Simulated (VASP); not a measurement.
Crystal: TlCu2S2 (Thalcusite).

```
Tl Cu S
1.0
    -1.88855    1.88855    6.68955
     1.88855   -1.88855    6.68955
     1.88855    1.88855   -6.68955
Tl Cu S
1 2 2
Direct
  0.00000 0.00000 0.00000
  0.25000 0.75000 0.50000
  0.75000 0.25000 0.50000
  0.64000 0.64000 0.00000
  0.36000 0.36000 0.00000
```

Base run:

```yaml
Program: VASP 6.6.1
Functional: PW91
Potentials_or_basis: VASP PAW PBE potentials, release 64 (Tl_d, Cu, S)
Cutoff: 520 eV
k_mesh: 7 × 7 × 7
Occupations: fermi-dirac, width 0.05 eV
Spin: no spin polarisation
```

Its results: pressure 0.0 GPa; largest force 0.701 eV/Å.

Task: After a change of settings the same cell gave: pressure 4.9 GPa; largest force 0.487 eV/Å. Which change was it?
A. functional from PW91 to PBEsol
B. functional from PW91 to BLYP
C. functional from PW91 to r2SCAN; further incar settings from ALGO = Fast; EDIFF = 1e-06; NBANDS = 32 to ALGO = Normal; EDIFF = 1e-06; NBANDS = 32
D. functional from PW91 to PBE

Result: B.

BLYP binds less tightly than PW91, so the same cell stands under more pressure.

Caveats: the PAW data sets were made with another functional, which shifts forces and pressure a little; the run has no spin polarisation.

Time and hardware: 9 timed runs behind this (inputs of 5 atoms) took 12 to 45 min of wall time each (median 13 min), on one MPI rank of Intel Xeon 6975P-C (Granite Rapids). For example: PBEsol band structure, 12 min; PBE band structure, 13 min; BLYP band structure, 14 min; r2SCAN band structure, 45 min. Each time covers all that its run computed. The hosts were shared, so the times are rough.
